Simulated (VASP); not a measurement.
# WO3 (P6/mmm) in VASP: a series of runs, part 2 of 2

VASP 6.6.1. The steps go on from the part before.

## 5. Single point, PBE

File INCAR:

```
ADDGRID = False
ALGO = Normal
EDIFF = 1E-5
ENCUT = 500
GGA = PE
ISIF = 2
ISMEAR = 0
LASPH = True
LCHARG = False
LREAL = False
LWAVE = False
NBANDS = 60
NELM = 100
PREC = Accurate
SIGMA = 0.05
```

File KPOINTS:

```
k-points
0
Gamma
  5 5 9
```

File POSCAR:

```
WO3
1.0
    7.2980000000      0.0000000000      0.0000000000
   -3.6490000000      6.3202533968      0.0000000000
    0.0000000000      0.0000000000      3.8990000000
W O
3 9
Direct
    0.0000000000      0.5000000000      0.0000000000
    0.5000000000      0.5000000000      0.0000000000
    0.5000000000      0.0000000000      0.0000000000
    0.4240000000      0.2120000000      0.0000000000
    0.2120000000      0.7880000000      0.0000000000
    0.7880000000      0.5760000000      0.0000000000
    0.5760000000      0.7880000000      0.0000000000
    0.7880000000      0.2120000000      0.0000000000
    0.2120000000      0.4240000000      0.0000000000
    0.0000000000      0.5000000000      0.5000000000
    0.5000000000      0.5000000000      0.5000000000
    0.5000000000      0.0000000000      0.5000000000
```

Potentials or basis: VASP PAW PBE potentials, release 64 (W_sv, O).

Run with:

```sh
$ cat potpaw_PBE.64/W_sv/POTCAR potpaw_PBE.64/O/POTCAR > POTCAR
$ mpirun -np 1 vasp_std > vasp.out
```

OUTCAR:

```text
EDIFF = 1E-5
   ENCUT = 500
   GGA = PE
   ISIF = 2
   ISMEAR = 0
   LASPH = True
   LREAL = False
   NELM = 100
   PREC = Accurate

 Found     25 irreducible k-points:

 Following reciprocal coordinates:
            Coordinates               Weight
  0.000000  0.000000  0.000000      1.000000
  0.200000  0.000000  0.000000      6.000000
  0.400000  0.000000  0.000000      6.000000
  0.200000  0.200000  0.000000      6.000000
  0.400000  0.200000  0.000000      6.000000
  0.000000  0.000000  0.111111      2.000000
   k-points           NKPTS =     25   k-points in BZ     NKDIM =     25   number of bands    NBANDS=     60
   number of dos      NEDOS =    301   number of ions     NIONS =     12
   total plane-waves  NPLWV =  81648
   dimension x,y,z NGX =    54 NGY =   54 NGZ =   28
   dimension x,y,z NGXF=   108 NGYF=  108 NGZF=   56
   ions per type =               3   9
   NGX,Y,Z   is equivalent  to a cutoff of  12.30, 12.30, 11.94 a.u.
   NGXF,Y,Z  is equivalent  to a cutoff of  24.60, 24.60, 23.88 a.u.
 SYSTEM =  unknown system
[... 73 lines left out ...]
      6     -38.3080      2.00000
[... 367 lines left out ...]
     59       7.3056      0.00000
     60       7.3250      0.00000

 [... further k-points ...]

------------------------ aborting loop because EDIFF is reached ----------------------------------------

  FORCE on cell =-STRESS in cart. coord.  units (eV):
  Direction    XX          YY          ZZ          XY          YZ          ZX
  --------------------------------------------------------------------------------------
  -------------------------------------------------------------------------------------
  Total       12.2567637     12.2567637     -8.5988386      0.0000000     -0.0000000      0.0000000
  in kB      109.1930028    109.1930028    -76.6052963      0.0000000     -0.0000000      0.0000000
  external PRESSURE =      47.2602364 kB  Pullay stress =       0.0000000 kB

 VOLUME and BASIS-vectors are now :
 -----------------------------------------------------------------------------
  energy-cutoff  :      500.00
  volume of cell :      179.84
      direct lattice vectors                 reciprocal lattice vectors
     7.298000000  0.000000000  0.000000000     0.137023842  0.079110752  0.000000000
    -3.649000000  6.320253397  0.000000000     0.000000000  0.158221504  0.000000000
     0.000000000  0.000000000  3.899000000     0.000000000  0.000000000  0.256476019

 POSITION                                       TOTAL-FORCE (eV/Angst)
 -----------------------------------------------------------------------------------
     -1.82450      3.16013      0.00000        -0.000000     -0.000000      0.000000
      1.82450      3.16013      0.00000        -0.000000     -0.000000      0.000000
      3.64900      0.00000      0.00000        -0.000000     -0.000000      0.000000
      2.32076      1.33989      0.00000        -0.133467     -0.077057     -0.000000
     -1.32824      4.98036      0.00000        -0.133467      0.077057      0.000000
      3.64900      3.64047      0.00000        -0.000000      0.154115      0.000000
      1.32824      4.98036      0.00000         0.133467      0.077057      0.000000
      4.97724      1.33989      0.00000         0.133467     -0.077057     -0.000000
      0.00000      2.67979      0.00000        -0.000000     -0.154115     -0.000000
     -1.82450      3.16013      1.94950        -0.000000     -0.000000      0.000000
      1.82450      3.16013      1.94950        -0.000000     -0.000000      0.000000
      3.64900      0.00000      1.94950        -0.000000     -0.000000      0.000000
 -----------------------------------------------------------------------------------
    total drift:                                0.000000     -0.000000      0.000000

  FREE ENERGIE OF THE ION-ELECTRON SYSTEM (eV)
  ---------------------------------------------------
  free  energy   TOTEN  =      -108.6644590849 eV

  energy  without entropy=     -108.6644590849  energy(sigma->0) =     -108.66445908
```

stdout:

```text
POSCAR found type information on POSCAR W O
 POSCAR found :  2 types and      12 ions
 scaLAPACK will be used
 LDA part: xc-table for (Slater+PW92), standard interpolation
 POSCAR, INCAR and KPOINTS ok, starting setup
 FFT: planning ... GRIDC
 FFT: planning ... GRID_SOFT
 FFT: planning ... GRID
 WAVECAR not read
 entering main loop
```

Wall time 4.5 min (1 thread of Intel Xeon Platinum 8259CL at 2.50GHz (Skylake/Cascade Lake), shared host); peak memory 0.37 GiB.

The run converged, but some of its settings lie outside the range that counts as converged, so its numbers aren't taken as properties of the crystal.

What came out:

```
Free energy            : -108.6645 eV
Pressure               : 4.7 GPa
Largest force          : 0.154 eV/Å
Band gap on the k mesh : 0.64 eV, indirect (least direct gap 1.51 eV)
```

Caveat: spin-orbit coupling is left out, which moves the levels of the heavy elements; an odd mesh through Γ misses points on the zone boundary, where band edges often lie.

## 6. Single point, PBE

INCAR: that of step 5 with these lines changed.

```diff
@@ -2,4 +2,4 @@
 ALGO = Normal
-EDIFF = 1E-5
-ENCUT = 500
+EDIFF = 1E-7
+ENCUT = 400
 GGA = PE
```

File KPOINTS:

```
k-points
0
Gamma
  6 6 10
```

POSCAR is that of step 5.

Potentials or basis: VASP PAW PBE potentials, release 64 (W_sv, O).

Run with:

```sh
$ cat potpaw_PBE.64/W_sv/POTCAR potpaw_PBE.64/O/POTCAR > POTCAR
$ mpirun -np 1 vasp_std > vasp.out
```

Run time: 6 min. Hardware: 1 thread of Intel Xeon Platinum 8259CL at 2.50GHz (Skylake/Cascade Lake), shared host; peak memory 0.36 GiB.

The run converged, but some of its settings lie outside the range that counts as converged, so its numbers aren't taken as properties of the crystal.

Results:

| Property | Result |
| --- | --- |
| Free energy | -108.8380 eV |
| Largest force | 0.157 eV/Å |
| Band gap on the k mesh | 0.62 eV, indirect (least direct gap 1.51 eV) |

Caveat: the cutoff is under 1.25 times the usual one of these potentials, so pressure, stress and relaxed cells hold a basis-set (Pulay) error; spin-orbit coupling is left out, which moves the levels of the heavy elements.

## 7. Single point, PBE

File INCAR:

```
PREC     = Accurate       # precision mode
ENCUT    = 900            # plane-wave cutoff, eV
EDIFF    = 1E-8           # SCF threshold, eV
ISMEAR   = 0              # smearing method
SIGMA    = 0.05           # smearing width, eV
LREAL    = F              # projectors in reciprocal space
LASPH    = T              # aspherical terms in the spheres
NELM     = 100            # most SCF steps
ALGO     = Normal         # electronic algorithm
ISIF     = 2              # what is computed and relaxed
LWAVE    = F              # write WAVECAR
LCHARG   = F              # write CHGCAR
GGA      = PE             # functional
ADDGRID  = F
```

File KPOINTS:

```
regular mesh
0
Gamma
  6 6 10
```

File POSCAR:

```
WO3
1.0
    7.2980000000      0.0000000000      0.0000000000
   -3.6490000000      6.3202533968      0.0000000000
    0.0000000000      0.0000000000      3.8990000000
W O
3 9
Direct
    0.0140000000      0.5158530000      0.0090720000
    0.5116230000      0.5118910000     -0.0231620000
    0.5067720000     -0.0081760000     -0.0053860000
    0.4273040000      0.2111860000     -0.0116550000
    0.2160220000      0.7963440000     -0.0027080000
    0.8027350000      0.5828170000      0.0214330000
    0.5820920000      0.7999980000      0.0183580000
    0.7786040000      0.2047080000      0.0068300000
    0.2129580000      0.4433360000      0.0077500000
   -0.0024430000      0.4918650000      0.5122140000
    0.4901110000      0.4874370000      0.5108290000
    0.5126080000      0.0069250000      0.5068570000
```

Potentials or basis: VASP PAW PBE potentials, release 64 (W_sv, O).

Run with:

```sh
$ cat potpaw_PBE.64/W_sv/POTCAR potpaw_PBE.64/O/POTCAR > POTCAR
$ mpirun -np 1 vasp_std > vasp.out
```

OUTCAR:

```text
PREC = Accurate
   ENCUT = 900
   EDIFF = 1E-8
   ISMEAR = 0
   LREAL = F
   LASPH = T
   NELM = 100
   ISIF = 2
   GGA = PE

 ion  position               nearest neighbor table
   1  0.014  0.516  0.009-   9 1.78   5 1.83   6 1.84  10 1.94  10 1.97   8 2.05
   2  0.512  0.512  0.977-  11 1.82   7 1.91   6 1.93   4 1.96   9 1.98  11 2.09
   3  0.507  0.992  0.995-   7 1.74   8 1.81   5 1.87  12 1.90   4 1.96  12 2.00
   4  0.427  0.211  0.988-   3 1.96   2 1.96
   5  0.216  0.796  0.997-   1 1.83   3 1.87
   6  0.803  0.583  0.021-   1 1.84   2 1.93
[... 1670 lines left out ...]

 VOLUME and BASIS-vectors are now :
 -----------------------------------------------------------------------------
  energy-cutoff  :      900.00
  volume of cell :      179.84
      direct lattice vectors                 reciprocal lattice vectors
     7.298000000  0.000000000  0.000000000     0.137023842  0.079110752  0.000000000
    -3.649000000  6.320253397  0.000000000     0.000000000  0.158221504  0.000000000
     0.000000000  0.000000000  3.899000000     0.000000000  0.000000000  0.256476019

 POSITION                                       TOTAL-FORCE (eV/Angst)
 -----------------------------------------------------------------------------------
     -1.78018      3.26032      0.03537        -1.176430     -2.306434     -0.162907
      1.86593      3.23528      3.80869         1.222794     -4.514644     -0.766390
      0.07926      6.26858      3.87800        -2.640277      6.046433     -0.889497
      2.34785      1.33475      3.85356        -1.067160      2.647236      0.625049
     -1.32933      5.03310      3.88844        -1.257900     -0.445542      0.254250
      3.73166      3.68355      0.08357        -4.065302      0.502042     -0.084068
      1.32891      5.05619      0.07158         3.808990     -4.070450      0.243217
      4.93527      1.29381      0.02663         1.450208      2.280876      0.158632
     -0.06357      2.80200      0.03022         4.178570     -0.807272      0.240741
      5.48536      3.10871      1.99712        -0.138358      0.453644     -0.023692
      1.79817      3.08073      1.99172         0.081428      1.169639      0.246299
      3.71574      0.04377      1.97624        -0.396565     -0.955527      0.158366
 -----------------------------------------------------------------------------------
    total drift:                                0.000259      0.000124     -0.000477

  FREE ENERGIE OF THE ION-ELECTRON SYSTEM (eV)
  ---------------------------------------------------
  free  energy   TOTEN  =      -107.5859013103 eV

  energy  without entropy=     -107.5859013103  energy(sigma->0) =     -107.58590131
```

OSZICAR:

```text
N       E                     dE             d eps       ncg     rms          rms(c)
DAV:   1     0.140567199873E+04    0.14057E+04   -0.73195E+04 21480   0.258E+03
DAV:   2    -0.470034147840E+01   -0.14104E+04   -0.13610E+04 24322   0.622E+02
DAV:   3    -0.132468240763E+03   -0.12777E+03   -0.12629E+03 24956   0.184E+02
[... 12 lines left out ...]
DAV:  16    -0.107585903195E+03    0.45399E-05   -0.38935E-06 24934   0.101E-02    0.535E-03
DAV:  17    -0.107585901713E+03    0.14823E-05   -0.10360E-06 25516   0.545E-03    0.202E-03
DAV:  18    -0.107585901346E+03    0.36655E-06   -0.34506E-07 24920   0.332E-03    0.822E-04
DAV:  19    -0.107585901311E+03    0.34954E-07   -0.60798E-08 22378   0.132E-03    0.300E-04
DAV:  20    -0.107585901310E+03    0.86948E-09   -0.75211E-09 11229   0.544E-04
   1 F= -.10758590E+03 E0= -.10758590E+03  d E =-.825660E-16
```

Run time: 85 min. Hardware: 1 thread of Intel Xeon Platinum 8375C at 2.90GHz (Ice Lake), shared host; peak memory 2.7 GiB.

Results:

```
Free energy            : -107.5859 eV
Pressure               : 8.7 GPa
Largest force          : 6.657 eV/Å
Band gap on the k mesh : 0.70 eV, indirect (least direct gap 1.55 eV)
```

Forces on the atoms (eV/Å):
```
W   -1.176 -2.306 -0.163
W    1.223 -4.515 -0.766
W   -2.640  6.046 -0.889
O   -1.067  2.647  0.625
O   -1.258 -0.446  0.254
O   -4.065  0.502 -0.084
O    3.809 -4.070  0.243
O    1.450  2.281  0.159
O    4.179 -0.807  0.241
O   -0.138  0.454 -0.024
O    0.081  1.170  0.246
O   -0.397 -0.956  0.158
```

Levels at points of the mesh, in eV from the valence-band top:
```tsv
k point	band 45	band 46	band 47	band 48	band 49	band 50	band 51	band 52
(0.00, 0.00, 0.00)	-1.26	-1.23	-1.08	-0.99	0.70	0.85	1.04	1.85
(0.50, 0.00, 0.00)	-1.27	-1.14	-1.09	-0.89	0.85	1.94	2.17	2.43
(0.00, 0.50, 0.00)	-1.36	-1.31	-1.04	-0.84	0.71	1.95	2.09	2.41
(0.50, 0.50, 0.00)	-1.24	-1.18	-0.99	-0.83	0.99	1.97	2.04	2.59
(0.00, 0.00, 0.50)	-1.29	-0.46	-0.21	0.00	1.86	2.73	3.25	3.39
(0.50, 0.00, 0.50)	-0.93	-0.69	-0.29	-0.17	2.20	3.33	3.40	3.70
(0.00, 0.50, 0.50)	-0.87	-0.46	-0.37	-0.25	1.99	3.26	3.50	3.84
(0.50, 0.50, 0.50)	-0.88	-0.73	-0.33	-0.01	2.56	3.04	3.47	3.60
```

Caveat: spin-orbit coupling is left out, which moves the levels of the heavy elements.
